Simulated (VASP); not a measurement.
Here is a VASP 6.6.1 calculation.

Contents of INCAR:

```
  ALGO = Fast
  EDIFF = 1E-6
  ENCUT = 500
  GGA = PE
  ISIF = 2
  ISMEAR = -1
  ISPIN = 2
  LASPH = True
  LCHARG = False
  LMAXMIX = 6
  LORBIT = 11
  LREAL = False
  LWAVE = False
  MAGMOM = 0 0 0 1 0
  NELM = 150
  PREC = Accurate
  SIGMA = 0.05
```

File KPOINTS:

```
k-points
0
Gamma
  7 7 5
```

POSCAR

```
CeBPt3
1.0
    4.0043300000      0.0000000000      0.0000000000
    0.0000000000      4.0043300000      0.0000000000
    0.0000000000      0.0000000000      5.0754700000
Pt Ce B
3 1 1
Direct
    0.5000000000      0.0000000000      0.5209000000
    0.0000000000      0.5000000000      0.5209000000
    0.5000000000      0.5000000000      0.1201000000
    0.0000000000      0.0000000000      0.0000000000
    0.5000000000      0.5000000000      0.6800000000
```

KPOINTS_OPT

```
path GXMGZRAZ,XR,MA
20
line-mode
reciprocal
 0.0000000000  0.0000000000  0.0000000000  G
 0.0000000000  0.5000000000  0.0000000000  X

 0.0000000000  0.5000000000  0.0000000000  X
 0.5000000000  0.5000000000  0.0000000000  M

 0.5000000000  0.5000000000  0.0000000000  M
 0.0000000000  0.0000000000  0.0000000000  G

 0.0000000000  0.0000000000  0.0000000000  G
 0.0000000000  0.0000000000  0.5000000000  Z

 0.0000000000  0.0000000000  0.5000000000  Z
 0.0000000000  0.5000000000  0.5000000000  R

 0.0000000000  0.5000000000  0.5000000000  R
 0.5000000000  0.5000000000  0.5000000000  A

 0.5000000000  0.5000000000  0.5000000000  A
 0.0000000000  0.0000000000  0.5000000000  Z

 0.0000000000  0.5000000000  0.0000000000  X
 0.0000000000  0.5000000000  0.5000000000  R

 0.5000000000  0.5000000000  0.0000000000  M
 0.5000000000  0.5000000000  0.5000000000  A
```

Potentials or basis: VASP PAW PBE potentials, release 64 (Pt, Ce, B).

The run is started by

```sh
$ cat potpaw_PBE.64/Pt/POTCAR potpaw_PBE.64/Ce/POTCAR potpaw_PBE.64/B/POTCAR > POTCAR
$ mpirun -np 1 vasp_std > vasp.out
```

Predict the largest force.

1.657 eV/Å.

Predict the pressure.

2.9 GPa.

Predict the net moment.

0.71 μB per cell.

Estimate the band gap along the path.

none (metal or under the smearing width).

Forces in eV/Å, atoms in the order of the input:
```
Pt   0.000  0.000 -0.514
Pt   0.000  0.000 -0.514
Pt   0.000  0.000 -0.602
Ce   0.000  0.000 -0.027
B    0.000  0.000  1.657
```

Caveat: the magnetic or orbital state may not be the lowest; spin-orbit coupling is left out, which moves the levels of the heavy elements; without U or exact exchange the f levels are misplaced, which can close gaps and shift moments and volumes; forces of over 1 eV/Å show positions far from the minimum, so gaps and moduli don't describe the material at rest. The state reached can hang on the start; a lower one may exist.

The PBE band structure behind this (5 atoms in its input) needed 21 min of wall time on one MPI rank of Intel Xeon Platinum 8259CL (Skylake/Cascade Lake). The host was shared, so the time is rough.
